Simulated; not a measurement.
Wires are cut from relaxed bulk ZrS (Fm-3m, 17.87 Å³/atom, gap on the mesh 0.00 eV); atoms and period are relaxed, and energies count from that bulk.

Theory: DFT PBE, scalar-relativistic, plane waves, PAW.

Cutoff 420 eV, Gaussian smearing of 0.05 eV, energies at zero smearing, symmetry of each start kept, no spin polarisation.

```tsv
start	atoms	k mesh	excess energy (eV per host atom)	line energy (eV/Å)	period (Å)	gap on the mesh (eV)
[110] wire, 16 host atoms a period	16	1×1×15	0.431	1.943	3.545	0
[110] wire, 26 host atoms a period	26	1×1×15	0.278	2.005	3.598	0
```

Each run keeps its start's symmetry and one magnetic start, so lower states can exist.

Cost: 2 runs of about 98 core-minutes in all, on Arm Neoverse V2 (shared hosts).